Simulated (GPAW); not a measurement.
# CdTe (P6_3mc) in GPAW: notebook

Aim: see how the results for CdTe move with the level of theory and the settings. Levels: LDA, PBEsol. Tasks: dielectric tensor, G0W0 quasiparticle levels.

Program: GPAW 26.7.0. These are calculated values, not measurements. Logs are shortened: lines on timing, memory, paths and dates and some standing lists are left out, and cuts for length are marked. The log counts tension as positive stress, the text compression.

## Step 1: The crystal as given

The structure is hexagonal, space group P6_3mc (No. 186). Conventional cell: a = 4.633 Å, b = 4.633 Å, c = 7.602 Å, α = 90.00°, β = 90.00°, γ = 120.00°. Te (site symmetry 3m) has 4 Cd at 2.84 to 2.85 Å as nearest neighbours. Cd (site symmetry 3m) has 4 Te at 2.84 to 2.85 Å as nearest neighbours.

Measurements of this composition are mostly on another form, of space group No. 216.

## Step 2: Dielectric tensor, LDA

File run.py:

```python
import numpy as np
from ase import Atoms
from ase.dft.bandgap import bandgap
from ase.io import write
from gpaw import GPAW, PW
from gpaw.response.df import DielectricFunction

atoms = Atoms(['Te', 'Te', 'Cd', 'Cd'],
              cell=[[4.6332671542, 0.0, 0.0],
                    [-2.3166335771, 4.012527058, 0.0],
                    [0.0, 0.0, 7.60243218]],
              scaled_positions=[[0.6666666667, 0.3333333333, 0.87463544],
                                [0.3333333333, 0.6666666667, 0.37463544],
                                [0.6666666667, 0.3333333333, 0.50036456],
                                [0.3333333333, 0.6666666667, 0.00036456]],
              pbc=True)

calc = GPAW(mode=PW(450),
            xc='LDA',
            kpts={'size': (6, 6, 3), 'gamma': True},
            occupations={'name': 'fermi-dirac', 'width': 0.001},
            nbands=31,
            convergence={'density': 1e-06},
            maxiter=150,
            txt='gpaw.txt')
atoms.calc = calc
energy = atoms.get_potential_energy()
calc.write('gs.gpw')
write('result.traj', atoms)
print(f'Energy: {energy:.6f} eV')
print('Fermi level:', round(calc.get_fermi_level(), 4), 'eV')
print(f'Gap: {bandgap(calc)[0]:.4f} eV, direct: {bandgap(calc, direct=True)[0]:.4f} eV')

for size in [(8, 8, 4), (11, 11, 6)]:
    name = 'x'.join(str(n) for n in size)
    dense = calc.fixed_density(kpts={'size': size, 'gamma': True},
                               nbands=64, convergence={'bands': 58, 'eigenstates': 1e-7},
                               update_fermi_level=True, txt=f'dense-{name}.txt')
    dense.write(f'{name}.gpw', mode='all')
    df = DielectricFunction(f'{name}.gpw', frequencies=np.array([0.0]), hilbert=False, eta=0.001,
                            ecut=80, nbands=58, intraband=False, txt=f'df-{name}.txt')
    for xc in ['RPA', 'LR0.2', 'LR0.3']:
        for direction in ['x', 'y', 'z', [0, 1, 1], [1, 0, 1], [1, 1, 0]]:
            e0, e = df.get_macroscopic_dielectric_constant(xc=xc, direction=direction)
            print(f'{name} {xc} {direction}: {e0:.4f} without, {e:.4f} with local fields')
```

Potentials or basis: the program's PAW data sets (release 1.2.1) made for this functional, pw.

Run with:

```sh
$ OMP_NUM_THREADS=1 python run.py
```

gpaw.txt:

```text
__  _  _
 | _ |_)|_||  |
 |__||  | ||/\| - 26.7.0

Input parameters:
  mode=PW(ecut=450.00000000000006),
  convergence={'density': 1e-06},
  kpts=MonkhorstPack(size=(6, 6, 3), gamma=True),
  maxiter=150,
  nbands=31,
  occupations=Occupations(name='fermi-dirac', width=0.001),
  xc=XC(name='LDA')

Diagonalizing LCAO Hamiltonian
Converting LCAO to pw mode

             Te

        Te   Cd

        Cd

Atoms  # Å, Bohr magnetons
|   | symbol |         x |        y |        z |    initial magnetic moments |
|---|--------|-----------|----------|----------|-----------------------------|
| 0 |     Te |  2.316634 | 1.337509 | 6.649357 | ( 0.0000,  0.0000,  0.0000) |
| 1 |     Te | -0.000000 | 2.675018 | 2.848141 | ( 0.0000,  0.0000,  0.0000) |
| 2 |     Cd |  2.316634 | 1.337509 | 3.803988 | ( 0.0000,  0.0000,  0.0000) |
| 3 |     Cd | -0.000000 | 2.675018 | 0.002772 | ( 0.0000,  0.0000,  0.0000) |

Unit cell  # Å
| periodic |         x |        y |        z |  lengths |     angles |
|----------|-----------|----------|----------|----------|------------|
|      yes |  4.633267 | 0.000000 | 0.000000 | 4.633267 |  90.000000 |
|      yes | -2.316634 | 4.012527 | 0.000000 | 4.633267 |  90.000000 |
|      yes |  0.000000 | 0.000000 | 7.602432 | 7.602432 | 120.000000 |

Number of symmetries: 6
Symmetry operations  # r_c * U_cc + t_c -> r_c
|   | kind |            matrix            |
|---|------|------------------------------|
| 0 |  σ   |  1, 1, 0,  0,-1, 0,  0, 0, 1 |
| 1 |  E   |  1, 0, 0,  0, 1, 0,  0, 0, 1 |
| 2 |  C3  |  0, 1, 0, -1,-1, 0,  0, 0, 1 |
| 3 |  σ   |  0,-1, 0, -1, 0, 0,  0, 0, 1 |
| 4 |  σ   | -1, 0, 0,  1, 1, 0,  0, 0, 1 |
| 5 |  C3  | -1,-1, 0,  1, 0, 0,  0, 0, 1 |

BZ-sampling:
  Number of BZ points: 108
  Number of IBZ points: 17

  Monkhorst-Pack size: [6, 6, 3]
  Monkhorst-Pack shift: [0.08333333333333333, 0.08333333333333333, 0.0]

K-points  # in reciprocal-cell coordinates
|     |                                coordinates |     weight |
|-----|--------------------------------------------|------------|
|   0 | (  0.00000000,   0.00000000,   0.00000000) | 0.00925926 |
|   1 | (  0.00000000,   0.00000000,   0.33333333) | 0.01851852 |
|   2 | (  0.16666667,   0.00000000,  -0.33333333) | 0.05555556 |
|   3 | (  0.16666667,   0.00000000,   0.00000000) | 0.05555556 |
|   4 | (  0.16666667,   0.00000000,   0.33333333) | 0.05555556 |
|   5 | (  0.33333333,  -0.16666667,   0.00000000) | 0.05555556 |
|   6 | (  0.33333333,  -0.16666667,   0.33333333) | 0.11111111 |
|   7 | (  0.33333333,   0.00000000,  -0.33333333) | 0.05555556 |
|   8 | (  0.33333333,   0.00000000,   0.00000000) | 0.05555556 |
|   9 | (  0.33333333,   0.00000000,   0.33333333) | 0.05555556 |
| ... |                                            |            |
|  16 | (  0.50000000,   0.50000000,   0.33333333) | 0.05555556 |

Plane wave coefficients: 3075
Cutoff: 450.00000000000006 eV

Spin-components: 1 (collinear spins)
Bands:           31
Projectors:      22
Spin-degeneracy: 2
Datatype:        complex128

Parallelization:
  kpt:    1
  domain: 1
  band:   1

Density:
  Valence electrons: 36.0
  Components: 1
  Grid points: [24 24 40]
  Charge: 0.0  # |e|

Potential:
  Grid points: [24 24 40]

species:
  Te:
    name:    Tellurium
    Z:       52.0
    valence: 6
    core:    46
    charge:  0.0  # [|e|]
    compensation charges:
      type: gauss
      rc: 0.36  # [Å]
      lmax: 2
    cutoffs:
      filter: 2.09  # [Å]
      core: 3.17  # [Å]
    projectors
    | kind |    occ | energy [eV] | rcut [Å] |
    |------|--------|-------------|----------|
    |   5s |  2.000 |     -15.337 |    1.180 |
    |   5p |  4.000 |      -6.113 |    1.196 |
    |    s |        |      11.875 |    1.180 |
    |    p |        |      21.098 |    1.196 |
    |    d |        |       0.000 |    1.238 |

    Using partial waves for Te as LCAO basis

  Cd:
    name:    Cadmium
    Z:       48.0
    valence: 12
    core:    36
    charge:  0.0  # [|e|]
    compensation charges:
      type: gauss
      rc: 0.38  # [Å]
      lmax: 2
    cutoffs:
      filter: 2.12  # [Å]
      core: 2.62  # [Å]
    projectors
    | kind |    occ | energy [eV] | rcut [Å] |
    |------|--------|-------------|----------|
    |   5s |  2.000 |      -5.950 |    1.191 |
    |   5p |  0.000 |      -1.328 |    1.228 |
    |   4d | 10.000 |     -11.904 |    1.164 |
    |    s |        |      21.261 |    1.191 |
    |    p |        |      25.883 |    1.228 |
    |    d |        |      15.307 |    1.164 |

    Using partial waves for Cd as LCAO basis

Reference energy: -673346.925590  # eV

eigensolver:
  PPCG
  Converge bands: occupied
  niter=2

density mixing:
  MSR1-Mixer
  Pratt-step length: 0.05
  Maximum mixing coefficient: 0.75
  Old densities: 10
  SVD Regularization: 0.005
  Good broyden scale: 1.0
  Trust region scale: 1.0
  Backstep threshold: 4.0
  History deletion threshold: 6.0
  Fourier metric: weight=20.0, sigma=0.015

occupation numbers:
  Fermi-Dirac:
    width: 0.0010  # eV

poisson solver:
  ecut: 3600.0000000000005  # eV

xc functional:
  name: None

convergence criteria:
- Maximum integral of absolute [dens]ity change: 1e-06 electrons / valence electron
- Maximum [total energy] change in last 3 cyles: 0.0005 eV / valence electron
- Maximum integral of absolute [eigenst]ate change: 4e-08 eV^2 / valence electron
maximum number of iterations: 150

SCF iterations
|iter     | |      energy | eigst |  dens |
|---------|-|-------------|-------|-------|
|iter:   1| |  -12.936856 | -0.44 |       |
|iter:   2| |  -12.845967 | -2.34 | -1.27 |
|iter:   3| |  -12.484234 | -1.63 | -1.32 |
|iter:   4| |  -12.473884 | -3.39 | -1.80 |
|iter:   5| |  -12.471685c| -3.72 | -2.28 |
|iter:   6| |  -12.471684c| -5.45 | -2.98 |
|iter:   7| |  -12.471686c| -6.67 | -3.53 |
|iter:   8| |  -12.471685c| -7.17 | -4.10 |
|iter:   9| |  -12.471685c| -7.69c| -4.80 |
|iter:  10| |  -12.471685c| -8.52c| -5.47 |
|iter:  11| |  -12.471685c| -8.94c| -6.01c|

Converged in 11 steps
Energy contributions relative to reference atoms: (reference = -673346.925590)

Energy contributions:
  Kinetic:          24.353052
  Coulomb:         -23.049823
  Zero:              0.493534
  External:          0.000000
  Xc:              -14.268448
  Entropy:          -0.000000
  Spinorbit:         0.000000
  ----------------------------
  Free energy:     -12.471685
  Extrapolated:    -12.471685

dipole moment: (-0.000079, -0.000134, -20.001035)  # |e|*Ang

Fermi level: 3.242
Eigenvalues  # (at kpt = [0.000, 0.000, 0.000])
| band index |      eig [eV] | occ [0-2] |
|------------|---------------|-----------|
|          0 |        -8.021 |     2.000 |
|        ... |               |           |
|         10 |        -4.810 |     2.000 |
|         11 |        -4.516 |     2.000 |
|         12 |        -1.265 |     2.000 |
|         13 |         2.298 |     2.000 |
|         14 |         2.298 |     2.000 |
|         15 |         2.981 |     2.000 |
[... 8 lines left out ...]
|         24 |         8.684 |     0.000 |
|         25 |        10.096 |     0.000 |
|        ... |               |           |
|         30 |        11.932 |     0.000 |

Gap: 0.434 eV
Transition (v -> c):
  (s=0, k=0, n=17, [0.00, 0.00, 0.00]) -> (s=0, k=0, n=18, [0.00, 0.00, 0.00])
No difference between direct/indirect transitions
# Writing to gs.gpw (mode='')
```

It took 11 min on 1 thread of Intel Xeon Platinum 8259CL at 2.50GHz (Skylake/Cascade Lake), shared host; peak memory 0.84 GiB.

Results:

```yaml
Free_energy: -12.4717 eV
Band_gap_on_the_k_mesh: 0.43 eV, direct
Electronic_dielectric_tensor_diagonal: 11.56, 11.56, 10.69
```

Electronic dielectric tensor:
```
11.56  0.00  0.00
 0.00 11.56  0.00
 0.00  0.00 10.69
```

Caveat: the dielectric constant isn't converged in the k mesh; the gap is small at this level, which inflates the dielectric constant; the long-wavelength limit can be off by several per cent where d states take part; spin-orbit coupling is left out, which moves the levels of the heavy elements; an odd mesh through Γ misses points on the zone boundary, where band edges often lie. As with any semilocal functional, this LDA gap is likely too small.

[end of part 1 of 2]
